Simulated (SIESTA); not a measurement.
**ZrTiN2 under changes of volume**

One of the cells (11.124 Å³/atom); the others are scaled copies at fixed shape and fractional positions:

```
CELL_PARAMETERS angstrom
3.15874 0.00000 0.00000
0.00000 3.15874 0.00000
0.00000 0.00000 4.45966
ATOMIC_POSITIONS crystal
Zr 0.00000 0.00000 0.00000
Ti 0.50000 0.50000 0.50000
N 0.50000 0.50000 0.00000
N 0.00000 0.00000 0.50000
```

The cell comes from a database or a generator and needn't be the stable form of this composition.

| Item | Value |
| --- | --- |
| Program | SIESTA 5.4.2 |
| Functional | LDA |
| Potentials or basis | PseudoDojo 0.4 standard (LDA files) |
| Basis | DZP (energy shift 0.003 Ry; two zetas on semicore shells) |
| Grid cutoff | 800 Ry |
| Energy shift | 0.003 Ry |
| k mesh | 8 × 8 × 6 |
| Occupations | fermi-dirac, width 0.05 eV |
| Spin | no spin polarisation |

```csv
volume (Å³/atom),energy over the lowest point (meV/atom),pressure (GPa)
10.457,2.68,5.1
10.679,0.00,-1.1
10.902,5.51,-6.6
11.124,?,?
11.347,37.54,-16.0
11.569,62.76,-20.1
11.792,93.24,-23.6
```

**Question.** What does the run at 11.124 Å³/atom give?

**Answer.** Energy over the lowest point 18.25 meV/atom; pressure -11.6 GPa.

Worked out: A Birch-Murnaghan fit of order 3 (a polynomial in V^(-2/3)) to the other rows has its minimum at 10.64 Å³/atom with B0 = V·E''(V) = 286 GPa and B' = 4.2 at fixed shape and positions, which overstates the stiffness. It gives 18.22 meV/atom at 11.124 Å³/atom, against the run's 18.25, and -dE/dV = -11.6 GPa, against -11.6.

Energies are extrapolated to zero smearing.

Caveats: the basis of atomic orbitals isn't converged, which shifts pressures, moduli and gaps.

Time and hardware: 7 timed runs behind this (LDA single point; inputs of 4 atoms) needed 3.4 to 3.8 min of wall time each (median 3.6 min), on one thread of AMD EPYC 7R43 (Zen 3). Launch command of the longest: `siesta < ZrTiN2.fdf > ZrTiN2.out 2>&1`. The hosts were shared with other jobs.
